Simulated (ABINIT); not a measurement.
# TaC (Fm-3m) in ABINIT: convergence with tolvrs

Aim: find how far tolvrs must go before the results for TaC settle, at r2SCAN. This setting moves, with any that are tied to it; all else stays.

Everything below comes from runs of ABINIT 10.8.3 (patched build). Logs are shortened: lines on timing, memory, paths and dates and some standing lists are left out, and cuts for length are marked. The log counts tension as positive stress, the text compression.

### 1 Starting point

The structure is cubic, space group Fm-3m (No. 225). Conventional cell: a = 4.446 Å, b = 4.446 Å, c = 4.446 Å, α = 90.00°, β = 90.00°, γ = 90.00°. Ta (site symmetry m-3m) has 6 C at 2.22 Å as nearest neighbours. C (site symmetry m-3m) is surrounded by 6 Ta at 2.22 Å.

### 2 With tolvrs 0.01

run.abi reads:

```
# Pseudopotentials
pp_dirpath "./"
pseudos "Ta.GGA_PBE-JTH.xml, C.GGA_PBE-JTH.xml"

# Structure
acell 3*1.0
rprim
     0.0000000000     4.2008611750     4.2008611750
     4.2008611750     0.0000000000     4.2008611750
     4.2008611750     4.2008611750     0.0000000000
ntypat 2
znucl 73 6
natom 2
typat 1 2
xcart
     0.0000000000     0.0000000000     0.0000000000
     2.2230000000     2.2230000000     2.2230000000 Angstrom

# Plane-wave basis
ecut 625.861884 eV
pawecutdg 45.0

# k points
kptopt 1
ngkpt 10 10 10
nshiftk 1
shiftk 0.0 0.0 0.0

# Exchange and correlation
ixc -497498
usekden 1
pawxcdev 0

# Bands and occupations
nband 13
occopt 4
tsmear 0.1 eV

# SCF cycle
nstep 100
tolvrs 0.01

# Output
iomode 3
prtwf 0
prtden 0
prteig 0
prtebands 0
enunit 1
```

Potentials or basis: JTH PAW PBE v2.0.

On the command line:

```
abinit run.abi > log 2>&1
```

Wall time 41 s (1 thread of Arm Neoverse V1, shared host); peak memory 0.12 GiB.

It converged, with:

```yaml
Free_energy: -620.5657 eV
Pressure: 6.8 GPa
Band_gap_on_the_k_mesh: none (metal or under the smearing width)
Valence_electrons_inside_the_program's_atomic_spheres: Ta 10.70; C 2.51
```

### 3 With tolvrs 0.001

Edit run.abi of step 2 so:

```diff
@@ -40,3 +40,3 @@
 nstep 100
-tolvrs 0.01
+tolvrs 0.001
```

Potentials or basis: JTH PAW PBE v2.0.

On the command line:

```
abinit run.abi > log 2>&1
```

Wall time 52 s (1 thread of Arm Neoverse V1, shared host); peak memory 0.12 GiB.

Results (log left out):

```
Free energy                                           : -620.5658 eV
Pressure                                              : 5.3 GPa
Band gap on the k mesh                                : none (metal or under the smearing width)
Valence electrons inside the program's atomic spheres : Ta 10.70; C 2.51
```

### 4 With tolvrs 0.0001

Edit run.abi of step 3 so:

```diff
@@ -40,3 +40,3 @@
 nstep 100
-tolvrs 0.001
+tolvrs 0.0001
```

On the command line:

```
abinit run.abi > log 2>&1
```

Wall time 52 s (1 thread of Arm Neoverse V1, shared host); peak memory 0.12 GiB.

The run converged. Its results:

| Property | Result |
| --- | --- |
| Free energy | -620.5658 eV |
| Pressure | 5.3 GPa |
| Band gap on the k mesh | none (metal or under the smearing width) |
| Valence electrons inside the program's atomic spheres | Ta 10.70; C 2.51 |

### 5 With tolvrs 1e-05

Edit run.abi of step 4 so:

```diff
@@ -40,3 +40,3 @@
 nstep 100
-tolvrs 0.0001
+tolvrs 1.0e-5
```

On the command line:

```
abinit run.abi > log 2>&1
```

It took 57 s on 1 thread of Arm Neoverse V1, shared host; peak memory 0.12 GiB.

The run converged. Its results:

| Item | Value |
| --- | --- |
| Free energy | -620.5658 eV |
| Pressure | 5.0 GPa |
| Band gap on the k mesh | none (metal or under the smearing width) |
| Valence electrons inside the program's atomic spheres | Ta 10.70; C 2.51 |

### 6 With tolvrs 1e-06

Edit run.abi of step 5 so:

```diff
@@ -40,3 +40,3 @@
 nstep 100
-tolvrs 1.0e-5
+tolvrs 1.0e-6
```

Potentials or basis: JTH PAW PBE v2.0.

On the command line:

```
abinit run.abi > log 2>&1
```

Wall time 63 s (1 thread of Arm Neoverse V1, shared host); peak memory 0.12 GiB.

The run converged. Its results:

```yaml
Free_energy: -620.5658 eV
Pressure: 4.9 GPa
Band_gap_on_the_k_mesh: none (metal or under the smearing width)
Valence_electrons_inside_the_program's_atomic_spheres: Ta 10.70; C 2.51
```

### 7 With tolvrs 1e-08

Edit run.abi of step 6 so:

```diff
@@ -40,3 +40,3 @@
 nstep 100
-tolvrs 1.0e-6
+tolvrs 1.0e-8
```

On the command line:

```
abinit run.abi > log 2>&1
```

It took 73 s on 1 thread of Arm Neoverse V1, shared host; peak memory 0.12 GiB.

The run converged. Its results:

```
Free energy                                           : -620.5658 eV
Pressure                                              : 4.9 GPa
Band gap on the k mesh                                : none (metal or under the smearing width)
Valence electrons inside the program's atomic spheres : Ta 10.70; C 2.51
```

### 8 With tolvrs 1e-10

Edit run.abi of step 7 so:

```diff
@@ -40,3 +40,3 @@
 nstep 100
-tolvrs 1.0e-8
+tolvrs 1.0e-10
```

On the command line:

```
abinit run.abi > log 2>&1
```

It took 83 s on 1 thread of Arm Neoverse V1, shared host; peak memory 0.12 GiB.

Results (log left out):

- Free energy: -620.5658 eV
- Pressure: 4.9 GPa
- Band gap on the k mesh: none (metal or under the smearing width)
- Valence electrons inside the program's atomic spheres: Ta 10.70; C 2.51

### 9 With tolvrs 1e-13

Edit run.abi of step 8 so:

```diff
@@ -40,3 +40,3 @@
 nstep 100
-tolvrs 1.0e-10
+tolvrs 1.0e-13
```

Potentials or basis: JTH PAW PBE v2.0.

On the command line:

```
abinit run.abi > log 2>&1
```

run.abo:

```text
.Version 10.8.3 of ABINIT
 Symmetries : space group Fm -3 m (#225); Bravais cF (face-center cubic)
================================================================================
 Values of the parameters that define the memory need of the present run
     intxc =       0    ionmov =       0      iscf =      17    lmnmax =      18
     lnmax =       6     mgfft =      27  mpssoang =       3    mqgrid =    3001
     natom =       2  nloc_mem =       2    nspden =       1   nspinor =       1
    nsppol =       1      nsym =      48    n1xccc =       1    ntypat =       2
    occopt =       4   xclevel =       2
       mpw =         801          nfft =       19683          nkpt =          47
 PAW method is used; the additional fine FFT grid is defined by:
   mgfftf=        36    nfftf =     46656
================================================================================
================================================================================

--------------------------------------------------------------------------------
------------- Echo of variables that govern the present computation ------------
--------------------------------------------------------------------------------
 -outvars: echo values of preprocessed input variables --------
            acell      1.0000000000E+00  1.0000000000E+00  1.0000000000E+00 Bohr
              amu      1.80947900E+02  1.20110000E+01
             ecut      2.30000000E+01 Hartree
           enunit           1
              ixc     -497498
         kptrlatt       10    0    0      0   10    0      0    0   10
          kptrlen      5.94091485E+01
            natom           2
            nband          13
            ngfft          27      27      27
          ngfftdg          36      36      36
             nkpt          47
            nstep         100
             nsym          48
           ntypat           2
           occopt           4
        pawecutdg      4.50000000E+01 Hartree
         pawxcdev           0
           prtden           0
        prtebands           0
           prteig           0
          prtkden           1
            prtwf           0
            rprim      0.0000000000E+00  4.2008611750E+00  4.2008611750E+00
                       4.2008611750E+00  0.0000000000E+00  4.2008611750E+00
                       4.2008611750E+00  4.2008611750E+00  0.0000000000E+00
          spgroup         225
           tolvrs      1.00000000E-13
           tsmear      3.67493222E-03 Hartree
            typat      1  2
          usekden           1
           useylm           1
           xangst      0.0000000000E+00  0.0000000000E+00  0.0000000000E+00
                       2.2229999985E+00  2.2229999985E+00  2.2229999985E+00
            xcart      0.0000000000E+00  0.0000000000E+00  0.0000000000E+00
                       4.2008611750E+00  4.2008611750E+00  4.2008611750E+00
             xred      0.0000000000E+00  0.0000000000E+00  0.0000000000E+00
                       5.0000000000E-01  5.0000000000E-01  5.0000000000E-01
            znucl       73.00000    6.00000

================================================================================

 chkinp: Checking input parameters for consistency.

[... 129 lines left out ...]

 Mean square residual over all n,k,spin=   10.861E-08; max=  57.558E-06
 reduced coordinates (array xred) for    2 atoms
       0.000000000000      0.000000000000      0.000000000000
       0.500000000000      0.500000000000      0.500000000000
 rms dE/dt=  0.0000E+00; max dE/dt=  0.0000E+00; dE/dt below (all hartree)
    1       0.000000000000      0.000000000000      0.000000000000
    2       0.000000000000      0.000000000000      0.000000000000

 cartesian coordinates (angstrom) at end:
    1      0.00000000000000     0.00000000000000     0.00000000000000
    2      2.22299999846909     2.22299999846909     2.22299999846909

 cartesian forces (hartree/bohr) at end:
    1     -0.00000000000000    -0.00000000000000    -0.00000000000000
    2     -0.00000000000000    -0.00000000000000    -0.00000000000000
 frms,max,avg= 0.0000000E+00 0.0000000E+00   0.000E+00  0.000E+00  0.000E+00 h/b

 cartesian forces (eV/Angstrom) at end:
    1     -0.00000000000000    -0.00000000000000    -0.00000000000000
    2     -0.00000000000000    -0.00000000000000    -0.00000000000000
 frms,max,avg= 0.0000000E+00 0.0000000E+00   0.000E+00  0.000E+00  0.000E+00 e/A
 length scales=  1.000000000000  1.000000000000  1.000000000000 bohr
              =  0.529177210544  0.529177210544  0.529177210544 angstroms
 Fermi (or HOMO) energy (eV) =   4.97609   Average Vxc (eV)= -13.90215
 Eigenvalues (   eV  ) for nkpt=  47  k points:
 kpt#   1, nband= 13, wtk=  0.00100, kpt=  0.0000  0.0000  0.0000 (reduced coord)
 -65.83451  -31.36350  -31.36350  -31.36350  -10.69244    3.69155    3.69155    3.69155
   4.41231    4.41231    4.41231    5.66926    5.66926
 prteigrs : prtvol=0 or 1, do not print more k-points.

--- !EnergyTerms
iteration_state     : {dtset: 1, }
comment             : Components of total free energy in Hartree
kinetic             :  9.30646308030594E+00
hartree             :  7.69989853874760E+00
xc                  : -9.68814993881278E+00
Ewald energy        : -5.72222970290841E+01
psp_core            :  9.31978357437028E+00
local_psp           : -8.08343228279642E+00
PAW spherical_terms :  2.58623370901415E+01
internal            : -2.28053969671280E+01
'-kT*entropy'       :  2.28429361213272E-05
total_energy        : -2.28053741241919E+01
total_energy_eV     : -6.20565843777485E+02
...

--- !EnergyTermsDC
iteration_state     : {dtset: 1, }
comment             : '"Double-counting" decomposition of free energy'
band_energy         : -1.23228903923571E+01
Ewald energy        : -5.72222970290841E+01
psp_core            :  9.31978357437028E+00
xc_dc               : -1.09935438037283E+01
PAW spherical_terms :  4.84135507233513E+01
internal            : -2.28053969274479E+01
'-kT*entropy'       :  2.28429361213272E-05
total_energy_dc     : -2.28053740845118E+01
total_energy_dc_eV  : -6.20565842697736E+02
...

--- !EnergyTermsWithPAWCore
iteration_state     : {dtset: 1, }
comment             : 'Components of total free energy, including PAW core contributions'
Total energy        : -1.56435605825302E+04
Total energy DC     : -1.56435605824905E+04
Total energy (eV)   : -4.25682969273633E+05
Total energy DC (eV): -4.25682969272553E+05
...

 Cartesian components of stress tensor (hartree/bohr^3)
  sigma(1 1)= -1.66760499E-04  sigma(3 2)=  0.00000000E+00
  sigma(2 2)= -1.66760499E-04  sigma(3 1)=  0.00000000E+00
  sigma(3 3)= -1.66760499E-04  sigma(2 1)=  0.00000000E+00

-Cartesian components of stress tensor (GPa)         [Pressure=  4.9063E+00 GPa]
- sigma(1 1)= -4.90626325E+00  sigma(3 2)=  0.00000000E+00
- sigma(2 2)= -4.90626325E+00  sigma(3 1)=  0.00000000E+00
- sigma(3 3)= -4.90626325E+00  sigma(2 1)=  0.00000000E+00

== END DATASET(S) ==============================================================
================================================================================

 -outvars: echo values of variables after computation  --------
            acell      1.0000000000E+00  1.0000000000E+00  1.0000000000E+00 Bohr
           etotal     -2.2805374085E+01
            fcart     -0.0000000000E+00 -0.0000000000E+00 -0.0000000000E+00
                      -0.0000000000E+00 -0.0000000000E+00 -0.0000000000E+00
            rprim      0.0000000000E+00  4.2008611750E+00  4.2008611750E+00
                       4.2008611750E+00  0.0000000000E+00  4.2008611750E+00
                       4.2008611750E+00  4.2008611750E+00  0.0000000000E+00
           strten     -1.6676049853E-04 -1.6676049853E-04 -1.6676049853E-04
                       0.0000000000E+00  0.0000000000E+00  0.0000000000E+00
           xangst      0.0000000000E+00  0.0000000000E+00  0.0000000000E+00
                       2.2229999985E+00  2.2229999985E+00  2.2229999985E+00
             xred      0.0000000000E+00  0.0000000000E+00  0.0000000000E+00
                       5.0000000000E-01  5.0000000000E-01  5.0000000000E-01
 Calculation completed.
```

Wall time 1.7 min (1 thread of Arm Neoverse V1, shared host); peak memory 0.12 GiB.

What came out:

- Free energy: -620.5658 eV
- Pressure: 4.9 GPa
- Band gap on the k mesh: none (metal or under the smearing width)
- Valence electrons inside the program's atomic spheres: Ta 10.70; C 2.51

### 10 Result

| tolvrs | energy less the tightest run (meV/atom) | pressure (GPa) | SCF cycles | CPU time (s) | peak memory (GiB) |
| --- | --- | --- | --- | --- | --- |
| 0.01 | 0.09 | 6.83 | 6 | 41 | 0.12 |
| 0.001 | 0.00 | 5.35 | 8 | 52 | 0.12 |
| 0.0001 | 0.00 | 5.35 | 8 | 52 | 0.12 |
| 1e-05 | 0.00 | 5.01 | 9 | 57 | 0.12 |
| 1e-06 | 0.00 | 4.92 | 10 | 63 | 0.12 |
| 1e-08 | 0.00 | 4.91 | 12 | 73 | 0.12 |
| 1e-10 | 0.00 | 4.91 | 14 | 83 | 0.12 |
| 1e-13 | 0.00 | 4.91 | 18 | 100 | 0.12 |

Against the tightest run, the energy stays within 1 meV/atom from 0.01 on; the pressure stays within 0.1 GPa from 1e-06 on. The tightest run that finished is the yardstick and may itself not be fully converged.

Caveats: totals of a meta-GGA on PAW files have another zero than those of a GGA; the PAW data sets were made with another functional, which shifts forces and pressure a little.
